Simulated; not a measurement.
**LiAlO₂: moving Li off its site**

LiAlO₂, R-3m, a = 2.793 Å, c = 14.117 Å (as given, not relaxed at this level: 7.2 GPa, forces to 0.31 eV/Å). The structure is a Materials Project entry; whether it is the stable form wasn't checked. The program: PBE, PAW, 420 eV, Γ-centred 9×9×9 mesh on 4 atoms, Gaussian smearing 0.05 eV; no spin polarisation.

```yaml
crystal:
  lattice:
    - [1.39662, 0.80634, 4.70567]
    - [-1.39662, 0.80634, 4.70567]
    - [0.00000, -1.61267, 4.70567]
  atoms:
    - { symbol: Li, position: [0.00000, 0.00000, 0.00000] }
    - { symbol: Al, position: [0.50000, 0.50000, 0.50000] }
    - { symbol: O, position: [0.23861, 0.23861, 0.23861] }
    - { symbol: O, position: [0.76139, 0.76139, 0.76139] }
```

Atom 1 (Li) moves by x along the unit vector (0.707, -0.707, 0.000), with its periodic images; all else is held. y is the free energy of the cell over the start, F the force along the path summed over the moved atoms. Symmetry makes y even in x.

```tsv
x (Å)	y (meV)	F (eV/Å)
-0.600	?	?
-0.200	31.6	0.32
0.000	0.0	0.00
0.100	7.7	-0.16
0.300	73.5	-0.52
0.400	135.9	-0.74
0.500	222.0	-0.99
```

Fit y = c2 x² + c4 x⁴ to the energies of the other rows, give the force constant, and predict energy and force of the missing row.

Least squares on the rows shown. y = 777.17 x² + 444.33 x⁴. The force constant is 2 c2 = 1.55 eV/Å², for the cell as given, at 7.2 GPa (for all images moving together, not for a lone atom). The force −dy/dx at the missing row is 1.32 eV/Å (computed 1.26). At x = -0.600 the fit asked for gives 337.4 meV. The run gave 334.3 meV, so the fit is 3.1 meV too high, a small miss on the scale of the series.

Cost: 7 of the runs behind this (PBE single point; inputs of 4 atoms) took 2 to 12 s of wall time each (median 12 s), on 2 threads (processor not recorded). Launch command: `dft run input.yaml --threads 2 --pin off --max-ram 2560MiB --backend cpu --events-out ev --progress --plain --runs-dir out`. The program was a development build.
